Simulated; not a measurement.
AgBiSe₂: single run

Launch command:

```bash
dft run input.yaml --threads 1 --pin off --max-ram 2560MiB --backend cpu --events-out ev --progress --plain --runs-dir out
```

input.yaml:

```yaml
crystal:
  lattice:
    - [1.240342, -3.994535, 0.0]
    - [0.0, 2.189828, -3.563626]
    - [5.812087, 3.994535, 0.0]
  atoms:
    - { symbol: Ag, position: [0.0, 0.0, 0.0] }
    - { symbol: Bi, position: [0.5, 0.5, 0.5] }
    - { symbol: Se, position: [0.26, 0.74, 0.78] }
    - { symbol: Se, position: [0.74, 0.26, 0.22] }
  symmetry: { tolerance: 0.0003 }
kpoints:
  mp_grid: { grid: [5, 5, 5], shift: [0, 0, 0] }
magnetization:
  spin_polarized: false
scf:
  occupations: { method: fermi_dirac }
  convergence: { dr2_threshold: 1.0e-06 }
hamiltonian:
  pseudopotentials: { kind: paw }
  xc: pbe
basis:
  ecutwfc: "40.4 Ry"
output:
  forces: true
  stress: true
  eigenvalues: true
  write_density: true
  write_potential: true
  elf: true
  volumetric_format: npy
```

Origin of the cell: a database entry, scaled a little.

The smearing width isn't typed, so it takes its default of 0.1 eV.

Output (shortened):

```
Warning: crystal.lattice misses the space group found at crystal.symmetry.tolerance 3.0e-4 in a digit that the deck types, which is why this is a warning: making the lattice exact moves one o […]
Warning: scf.convergence.dr2_threshold = 1e-6 eV is looser than this run's default, which is 1e-7 eV or tighter. The error in the forces grows as the threshold's square root, so leave the key […]
Warning: output.stress: scf.convergence.dr2_threshold = 1e-6 eV is looser than the 4e-10 eV advised for a printed stress (1e-10 eV for each atom of the cell: 4). What an SCF threshold leaves […]
Pseudopotentials: kind: paw
Pseudopotential: Ag, paw, valence charge 19, recommended cutoff 420 eV (normal), Ag.paw
Pseudopotential: Bi, paw, valence charge 15, recommended cutoff 420 eV (normal), Bi.paw
Pseudopotential: Se, paw, valence charge 16, recommended cutoff 420 eV (normal), Se.paw
Functional definition: PBE
  exchange = pbe_x(kappa = kappa, mu = beta*pi^2/3)
  correlation = pbe_c(beta = beta)
Crystal: 4 atoms, lattice volume = 100.392 Å³
Basis set: ecut = 549.670002 eV, 2911 PW (Γ), exchange–correlation on 64×64×108 points (8 copies of the dense FFT grid, shifted against one another)
[… 10 lines left out …]
Initial density: superposition of atomic densities (neutral atoms: chi_scale 0, normalization atom), corrected by the library's trained network
Functional: x = pbe(κ = 0.804, μ = 0.219515), c = pbe(β = 0.066725)
SCF iter   1: F=—  HF=-30926.196598 eV  Δρ=1.52e-3  dr2=5.08e-3
SCF iter   2: F=—  HF=-30926.197632 eV  Δρ=6.18e-4  dr2=3.99e-4
SCF iter   3: F=—  HF=-30926.197668 eV  Δρ=2.71e-4  dr2=6.99e-5
SCF iter   4: F=—  HF=-30926.197687 eV  Δρ=8.54e-5  dr2=6.73e-6
SCF iter   5: F=-30926.197690 eV  HF=-30926.197690 eV  Δρ=1.83e-5  dr2=3.13e-7
SCF iter   6: F=-30926.197690 eV  HF=-30926.197690 eV  Δρ=6.66e-6  dr2=4.41e-8
SCF 1 converged in 6 iterations: F = -30926.197690 eV  dr2 = 4.41e-8
SCF converged after 6 iterations
Free energy (F): -30926.197690 eV
Harris-Foulkes:  -30926.197690 eV  (|F-HF|=2.76e-9)
Internal energy: -30926.183322 eV  (E = F + TS)
E sigma→0 (E₀):  -30926.190506 eV
Entropy (-TS):   -0.014368 eV (-3.592 meV/atom)
Fermi energy:    10.632105 eV
--- Per-component energies (eV) ---
  E_band       = -1146.659996
  E_kinetic    = 1063.872975
  E_local      = -9148.313894  (includes V_loc(G=0)·N_el)
  E_nonlocal   = -546.859987
  E_hartree    = 4161.134584
  E_xc         = -543.629946
  E_vxc        = -574.008632  (∫ρ·V_xc dr)
  E_paw        = -18389.798050  (= ΣΔE_a)
  E_vpaw       = -263.623454  (= ΣTr[D̂ρ^β])
  E_aug_tail   = -0.000451  (compensation charges beyond the density's cutoff)
  E_ewald      = -7522.588554
  E_smearing   = -0.014368  (= −TS)
  Σ components = -30926.197690   (vs F -30926.197690, Δ=0.00e0)
--- Forces (eV/Å), atoms counted from 1 ---
  atom   1  Ag     0.000000    -0.000000     0.000000
  atom   2  Bi     0.000000     0.000000     0.000000
  atom   3  Se    -0.606574    -0.188347    -0.115738
  atom   4  Se     0.606574     0.188347     0.115738
  max |Σ_I F_I| component: 5.55e-17 eV/Å
--- Stress (GPa, compression-positive) ---
       -1.170924      -0.422041      -0.259343
       -0.422041       0.057220      -0.080528
       -0.259343      -0.080528       0.138783
  P = ⅓ Tr σ = -0.3250 GPa (-3.250 kbar)
```

Caveats: no spin-orbit coupling, though heavy elements are present; the SCF threshold is loose for forces; the SCF threshold is looser than advised for a stress; the k mesh is coarse if the cell is a metal.

It ran for 7.9 s on 1 thread of Intel(R) Xeon(R) Platinum 8488C (Sapphire Rapids), on a shared host, peak memory 0.49 GiB, from the program's own first density.
